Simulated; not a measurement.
# Notes on ScAlCO

```
CELL_PARAMETERS angstrom
1.62126 2.80810 0.00000
-1.62126 2.80810 0.00000
0.00000 -1.87206 9.98513
ATOMIC_POSITIONS crystal
Sc 0.00000 0.00000 0.00000
Sc 0.50000 0.50000 0.50000
Al 0.73919 0.73919 0.21757
Al 0.26081 0.26081 0.78243
O 0.19972 0.19972 0.59916
O 0.80028 0.80028 0.40084
C 0.61816 0.61816 0.85448
C 0.38184 0.38184 0.14552
```

The numbers come from plane-wave PAW DFT: PBE, no spin polarisation, 420 eV, 8×8×8 Γ-centred k points, fermi-dirac occupations (width 0.1 eV). Nothing was relaxed.

Q: Is it stable against the elements?

A: -1.68 eV an atom against the elements' usual phases (free molecules for gases, crystals otherwise, with no correction for O₂ or N₂), so it is bound against them; other compounds may still compete. Relaxing would lower it.

Q: Which orbitals make up the band edges?

A: Within 0.7 eV of the edges, the states project mainly on C p (82 %) below the gap and on Sc d (79 %) above it.

Q: Where is the largest force?

A: The largest is on Al3 (and as large on other atoms): 0.19 eV/Å, components (0.00, 0.00, -0.19). It makes 180° with the line to a nearest neighbour, O6 at 1.83 Å, pointing away from it.

Q: Give the Bader charges.

A: Bader charges in e: Sc +1.70 to +2.04, Al +2.34, C -2.71, O -1.50. In the mean Al gives up most and C takes most.

Q: Is the cell too large or too small?

A: The pressure is 6.6 GPa (compression positive), so with the atoms held at these fractions the cell would first expand. The principal stresses 6.0, 7.0, 7.0 GPa differ, so its shape would change too.

Q: Metal or insulator? Give the gap.

A: The gap is 0.34 eV, indirect (the least direct gap found is 1.26 eV).

Origin: a database entry at a rescaled volume.

Cost: the run behind this (8 atoms in its input) took 87 s of wall time on one thread (processor not recorded). The program was a development build.
